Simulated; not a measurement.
# BaO2: a shear that moves c along a

An exercise on one series of results from a longer session: the logs are not shown, and one member is left open.

Program: an electronic-structure code. Level of theory: DFT PBEsol, scalar-relativistic, plane waves, PAW. These are calculated values, not measurements.

**The starting structure**

It takes space group I4/mmm (No. 139, tetragonal). Conventional cell: a = 3.838 Å, b = 3.838 Å, c = 6.898 Å, α = 90.00°, β = 90.00°, γ = 90.00°. Around Ba (site symmetry 4/mmm) lie 10 O at 2.70 to 2.81 Å. O (site symmetry 4mm) has 1 O at 1.49 Å as nearest neighbours.

Structure file:

```cif
data_structure
_symmetry_space_group_name_H-M 'I4/mmm'
_symmetry_Int_Tables_number 139
_cell_length_a 3.8380
_cell_length_b 3.8380
_cell_length_c 6.8982
_cell_angle_alpha 90.000
_cell_angle_beta 90.000
_cell_angle_gamma 90.000
_cell_volume 101.61
loop_
_atom_site_label
_atom_site_type_symbol
_atom_site_symmetry_multiplicity
_atom_site_Wyckoff_symbol
_atom_site_fract_x
_atom_site_fract_y
_atom_site_fract_z
_atom_site_occupancy
Ba1 Ba 2 a 0.00000 0.00000 0.00000 1
O1 O 4 e 0.00000 0.00000 0.39166 1
```

Source of the structure: the Materials Project (structure only).

Set-up of the first run:

(A quick probe on a coarse mesh, which set the mesh and smearing, is not shown.)

Contents of input.yaml:

```yaml
crystal:
  lattice:
    - [-1.9190074115, 1.9190074115, 3.4490996334]
    - [1.9190074115, -1.9190074115, 3.4490996334]
    - [1.9190074115, 1.9190074115, -3.4490996334]
  atoms:
    - { symbol: Ba, position: [0.0, 0.0, 0.0] }
    - { symbol: O, position: [0.39166423, 0.39166423, 0.0] }
    - { symbol: O, position: [0.60833577, 0.60833577, 0.0] }
basis:
  ecutwfc: 420
kpoints:
  mp_grid: { grid: [10, 10, 10] }
hamiltonian:
  xc: pbesol
scf:
  occupations: { method: gaussian, width: 0.02 }
output:
  forces: true
  stress: true
  eigenvalues: true
relax:
  adjacent_minimum: "off"
  f_tol: 0.005
  max_steps: 80
  cell: { stress_tol: 0.05 }
```

Steps of the session up to this table: Relaxing cell and atoms; Zero strain; The gap over the whole zone; At +1.5 %; Seeking the band edges at +1.5 %; At +3.0 %; Seeking the band edges at +3.0 %; The cell strained by +4.5 %; The gap over the whole zone at +4.5 %; At +6.0 %; Seeking the band edges at +6.0 %; At +9.0 %; Band edges over the zone at +9.0 %.

One of the session's tables, all rows but one given; the rest of the session is left out.

It belongs to the step «Energy, stress and gap against strain». Lengths are those of the vectors of the cell that was run; stresses in GPa:

```
strain (%)  ΔE (meV/atom)
      +0.0            0.0
      +1.5            0.4
      +3.0            1.4
      +4.5              ?
      +6.0            5.6
      +9.0           12.3
```

**Question.** Estimate the row for strain (%) = +4.5.

Worked estimate for «ΔE (meV/atom)». A straight line through the neighbours (3.0, 1.4) and (6.0, 5.6) gives 1.4 + (5.6 − 1.4) × (4.5 − 3.0) / (6.0 − 3.0) = 3.5; a parabola fitted to 4 rows on both sides gives 3.2.

**Answer.** ΔE (meV/atom): 3.2. In «ΔE (meV/atom)» the line misses by +0.3 and the parabola by 0.0.

ΔE is over the unstrained cell. Stress in GPa, positive in compression, on the Cartesian axes of the input.

Caveats from the session: Warnings in the runs' records: stress scf threshold loose.

Cost: 14 timed runs behind this (inputs of 3 to 6 atoms) took 3.3 s to 3.5 min of wall time each (median 79 s), on one thread (processor not recorded). Among them: PBEsol single point (2 runs, 3 to 6 atoms), 3.3 to 15 s each; PBEsol relaxation (5 runs, 6 atoms), 59 s to 3.5 min each; PBEsol cell relaxation (3 atoms), 88 s. The times give a sense of scale, and aren't a controlled comparison. The program was a development build.
